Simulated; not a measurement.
Does KAuS in Cmcm form from Au2S and K2S?

Plane-wave DFT with scalar-relativistic PAW potentials, cutoff 420 eV, Γ-centred meshes chosen by cell and gap, Gaussian smearing with energies taken to zero width. Every cell was relaxed (cell and atoms) in a run of its own, within the symmetry of its start. Functional: PBE.

The ternary relaxed to Cmcm, 6 atoms in the computed cell, a = 6.397 Å, b = 7.789 Å, c = 7.165 Å; sites (symmetry × multiplicity) K m2m × 4, S m2m × 4, Au 2/m.. × 4.

Total energies hold large constants for each element; a whole number of eV per atom of each element is taken off below, which cancels in a balanced reaction.

| compound | lowest structure computed | structures tried | V (Å³/atom) | gap on mesh (eV) | E (eV per formula unit, common shift removed) |
| --- | --- | --- | --- | --- | --- |
| KAuS | Cmcm | 1 | 29.75 | 2.14 | -2.5130 |
| Au2S | Pn-3m | 5 | 25.19 | 1.98 | -0.9977 |
| K2S | Fm-3m | 3 | 34.63 | 2.32 | -2.8595 |

Q: Balance the reaction and work out its energy at 0 K.

A: The balance is 1/2 Au2S + 1/2 K2S → KAuS. ΔE = -0.584 eV per formula unit, -195 meV/atom, and the volume changes by -0.5 %. The ternary lies below these binaries, so it can form from them; whether it is stable also hangs on other ternaries and on other oxidation states, which this balance leaves out. Against the elements it is bound by 0.78 eV/atom, 4 times the size of this reaction energy: most of the binding is already in the binaries, and stability is decided by the small rest. A lower form of a binary that wasn't tried would raise the value, and a lower form of the ternary would lower it.

Spin-orbit coupling is left out, which matters for the bands of heavy elements.

Time and hardware: 6 timed runs behind this took 0.99 to 25 s of wall time each (median 6 s), on 1 to 10 threads of various AMD EPYC, Arm Neoverse and Intel Xeon processors (where recorded). Launch command of the longest: `dft run input.yaml --threads 10 --pin off --max-ram 40960MiB --backend cpu --events-out ev --progress --plain --runs-dir out`. Some hosts were shared, so the times are rough. The program was a development build.
